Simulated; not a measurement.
**ZnNi (P4/mmm), a vibration from a frozen displacement**

Theory: DFT r2SCAN, scalar-relativistic, plane waves, PAW. Settings: plane waves to 500 eV, k-mesh 18×18×14 (Γ-centred), Gaussian smearing 0.15 eV. No spin polarisation. A magnetic state may lie lower. Energies are free energies at this smearing, counted from the undisturbed cell; pressure is positive in compression.

The undisturbed cell (as given, not relaxed at this level; it stands at -7.9 GPa, and it needn't be the usual structure):

```
Zn Ni
1.0
     2.75418    0.00000    0.00000
     0.00000    2.75418    0.00000
     0.00000    0.00000    3.21400
Zn Ni
1 1
Direct
  0.50000 0.50000 0.50000
  0.00000 0.00000 0.00000
```

Every Zn atom is moved by x along the Cartesian unit vector (-0.545, -0.545, -0.636); the cell and all other atoms stay fixed. The cell's volume is 24.38 Å³; the moved atoms weigh 65.380 u together and the others 58.693 u.

| x (Å) | ΔE (meV/cell) | total force on the moved atoms along the move (eV/Å) | pressure (GPa) |
| --- | --- | --- | --- |
| -0.1000 | 27.22 | 0.5514 | -7.2486 |
| -0.0500 | 6.74 | 0.2705 | -7.7572 |
| 0.0000 | 0.00 | 0.0000 | -7.9256 |
| 0.0750 | 15.23 | -0.4090 | -7.5459 |

Task: What frequency belongs to this motion?

Result: The force constant is k = −dF/dx = 5.427 eV/Å², from the parabola through x = -0.0500, 0 and 0.0750. In every cell the moved atoms swing against the rest, so the mass is μ = m₁m₂/(m₁ + m₂) = 30.928 u, and ν̃ = 521.5 cm⁻¹ × √(|k|/μ) = 218 cm⁻¹, at this cell's pressure of -7.9 GPa. The pattern needn't be a normal mode: ν̃² is then a weighted mean of the squared nonzero frequencies at the zone centre of this cell, so it lies between the lowest and the highest of them.

Task: How far does the harmonic law reach?

Result: At x = -0.100 Å, kx²/2 = 27.14 meV against the computed 27.22 meV (+0.3 %): the well is still close to harmonic there.

In a metal these slopes depend on the k mesh and the smearing.

Time and hardware: 4 of the runs behind this (r2SCAN single point; inputs of 2 atoms) took 39 s to 2.2 min of wall time each, on one thread of Arm Neoverse V1 or Arm Neoverse V2. Launch command: `dft run input.yaml --threads 1 --pin off --max-ram 2560MiB --backend cpu --events-out ev --progress --plain --runs-dir out`. The hosts were shared, and the program was a development build.
